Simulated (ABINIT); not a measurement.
# CrB2 in ABINIT: convergence with boxcutmin

Input of the first run (boxcutmin 1.3); the others differ in this setting and in those tied to it:

Contents of run.abi:

```
# Pseudopotentials
pp_dirpath "./"
pseudos "Cr_ONCV_PBE-1.2.upf, B_ONCV_PBE-1.2.upf"

# Structure
acell 2.97 2.97 3.07 Angstrom
rprim
     1.0000000000     0.0000000000     0.0000000000
    -0.5000000000     0.8660254038     0.0000000000
     0.0000000000     0.0000000000     1.0000000000
ntypat 2
znucl 24 5
natom 3
typat 1 2 2
xred
     0.0000000000     0.0000000000     0.0000000000
     0.6666666667     0.3333333333     0.5000000000
     0.3333333333     0.6666666667     0.5000000000

# Plane-wave basis
ecut 707.496042 eV

# k points
kptopt 1
ngkpt 6 6 5
nshiftk 1
shiftk 0.0 0.0 0.0

# Exchange and correlation
ixc -106131

# Bands and occupations
nband 15
occopt 6
tsmear 0.1 eV

# Spin
nsppol 2
spinat
     0.0000000000     0.0000000000     3.0000000000
     0.0000000000     0.0000000000     0.0000000000
     0.0000000000     0.0000000000     0.0000000000

# SCF cycle
nstep 100
tolvrs 1.0e-10
boxcutmin 1.3

# Output
iomode 3
prtwf 0
prtden 0
prteig 0
prtebands 0
enunit 2
```

Potentials or basis: SG15 NC PBE v1.2.

Launch:

```sh
$ abinit run.abi > log 2>&1
```

Hardware: 1 thread of Arm Neoverse V2, on a shared host.

```tsv
boxcutmin	energy less the tightest run (meV/atom)	SCF cycles	CPU time (s)	peak memory (GiB)
1.3	-0.21	13	11	0.06
1.5	0.55	13	12	0.06
1.7	-0.16	13	15	0.06
1.85	-0.04	13	16	0.07
2	-0.08	13	19	0.07
2.3	-0.04	13	22	0.07
2.7	0.00	13	29	0.08
```

Against the tightest run, the energy stays within 1 meV/atom from 1.3 on. The tightest run that finished is the yardstick and may itself not be fully converged.

Caveat, for the tightest run too: the k mesh is coarse (spacing up to 0.41 Å⁻¹), so the values aren't converged; a cell with one magnetic atom can't hold antiferromagnetic order, which such compounds often take.
